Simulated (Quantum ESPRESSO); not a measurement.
Write the native input for Quantum ESPRESSO 7.5 that does the following.

```yaml
Task: single point
Functional: PBE
Potentials_or_basis: SSSP 1.3 efficiency PBE
Cutoff: 748 eV
Density_cutoff: 5987 eV
k_mesh: 7 × 7 × 7
Occupations: fermi-dirac, width 0.05 eV
Spin: no spin polarisation
Mixing_beta: 0.5
Most_SCF_iterations: 120
SCF_threshold: 1.2e-09 Ry
```

BeCl2:

```
CELL_PARAMETERS angstrom
-2.64250 4.90350 2.61350
2.64250 -4.90350 2.61350
2.64250 4.90350 -2.61350
ATOMIC_POSITIONS crystal
Cl 0.61171 0.29300 0.90471
Cl 0.38829 0.70700 0.09529
Cl 0.88829 0.79300 0.68129
Cl 0.11171 0.20700 0.31871
Be 0.75000 0.75000 0.00000
Be 0.25000 0.25000 0.00000
```

The input as run:

pw.in

```
&CONTROL
  calculation = 'scf'
  prefix = 'pwscf'
  outdir = './tmp'
  pseudo_dir = './pseudo'
  tprnfor = .true.
  tstress = .true.
  disk_io = 'nowf'
/
&SYSTEM
  ibrav = 0
  nat = 6
  ntyp = 2
  ecutwfc = 55
  ecutrho = 440
  nbnd = 26
  occupations = 'smearing'
  smearing = 'fd'
  degauss = 0.00367493
/
&ELECTRONS
  conv_thr = 1.2d-09
  electron_maxstep = 120
  mixing_beta = 0.5
/
ATOMIC_SPECIES
Cl    35.4500 cl_pbe_v1.4.uspp.F.UPF
Be     9.0122 be_pbe_v1.4.uspp.F.UPF
CELL_PARAMETERS angstrom
  -2.6425000000    4.9035000000    2.6135000000
   2.6425000000   -4.9035000000    2.6135000000
   2.6425000000    4.9035000000   -2.6135000000
ATOMIC_POSITIONS crystal
Cl     0.6117100000    0.2930000000    0.9047100000
Cl     0.3882900000    0.7070000000    0.0952900000
Cl     0.8882900000    0.7930000000    0.6812900000
Cl     0.1117100000    0.2070000000    0.3187100000
Be     0.7500000000    0.7500000000    0.0000000000
Be     0.2500000000    0.2500000000    0.0000000000
K_POINTS automatic
7 7 7 0 0 0
```

Potentials or basis: SSSP 1.3 efficiency PBE.

The run is started by

```console
$ OMP_NUM_THREADS=1 pw.x -in pw.in > pw.out
```

It gave:

```yaml
Pressure: 1.3 GPa
Largest_force: 0.057 eV/Å
Band_gap_on_the_k_mesh: 6.57 eV, indirect (least direct gap 6.84 eV)
```

Caveat: an odd mesh through Γ misses points on the zone boundary, where band edges often lie.

Run time: 4.7 min on 1 thread of Intel(R) Xeon(R) Platinum 8375C CPU @ 2.90GHz (Ice Lake) (shared host), peak memory 0.71 GiB.
